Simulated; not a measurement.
Mo3Se4: field gradients against cell size

Reference cell: an entry of the Crystallography Open Database (COD), its atoms then relaxed with PBE in this cell.

```xyz
14
Lattice="4.7725 2.7554 3.7367 -4.7725 2.7554 3.7367 0.0000 -5.5108 3.7367" Properties=species:S:1:pos:R:3 pbc="T T T"
Mo   -0.9102   -1.2533    4.4215
Mo    1.5405   -0.1616    4.4215
Mo   -0.6303    1.4149    4.4215
Mo    0.9102    1.2533    6.7886
Mo   -1.5405    0.1616    6.7886
Mo    0.6303   -1.4149    6.7886
Se    1.2047   -2.7235    4.6865
Se    1.7562    2.4051    4.6865
Se   -2.9610    0.3184    4.6865
Se   -1.2047    2.7235    6.5235
Se   -1.7562   -2.4051    6.5235
Se    2.9610   -0.3184    6.5235
Se    0.0000    0.0000    2.3966
Se    0.0000    0.0000    8.8134
```

Atom numbers follow the list; atoms alike are taken as one site, whose name carries the number of the first.

Computed with an electronic-structure code: DFT, PBE, plane waves and PAW, scalar-relativistic, 420 eV cutoff, Γ-centred 6×6×6 k-points, Fermi–Dirac smearing 0.05 eV.

The cell is scaled uniformly, and the ions relax again at each size.

```
V/V₀  Mo V_zz (η)  Se7 V_zz (η)  Se13 V_zz (η)
0.94  4.30 (0.65)  -9.03 (0.76)   -2.28 (0.00)
0.96  4.02 (0.62)  -8.96 (0.75)   -2.59 (0.00)
0.98  3.78 (0.62)  -8.90 (0.74)   -3.00 (0.00)
1.00            ?             ?              ?
1.02  3.32 (0.71)  -8.72 (0.73)   -3.84 (0.00)
1.04  3.10 (0.75)  -8.56 (0.74)   -4.36 (0.00)
1.06  2.98 (0.74)  -8.46 (0.71)   -4.91 (0.00)
```

**Question.** Fill in the row for V/V₀ = 1.00 (V_zz in 10²¹ V/m²).

**Answer.** Mo: 3.54 (0.66), Se7: -8.81 (0.74), Se13: -3.37 (0.00). Worked for Se7: a power law through the other 6 rows, |V_zz| = 8.76 × (V/V₀)^-0.54, gives 8.76 at V/V₀ = 1.00, against 8.81 from the run (-0.5 %). Logarithmic slopes d ln|V_zz|/d ln V over the series: Mo -3.1, Se7 -0.5, Se13 6.4. Point charges on a uniformly scaled lattice would give −1; atoms that shift within the cell as it changes, and charge that moves in the bonds, make the difference.

The run finds no gap above 0.1 eV (a metal, or nearly one), so the gradients can move by 10 % or more with the k-mesh. Without spin–orbit coupling (the program notes it for Mo) the gradients can shift by some per cent, and by up to a factor of two, as the program warns.

Timing: 7 timed runs behind this (inputs of 14 atoms) took 69 s to 1.9 min of wall time each (median 74 s), on 4 threads of Intel Xeon Platinum 8259CL (Skylake/Cascade Lake). Launch command: `dft run input.yaml --threads 4 --pin off --max-ram 8192MiB --backend cpu --events-out ev --progress --plain --runs-dir out`. The hosts were shared with other jobs. The program was a development build.
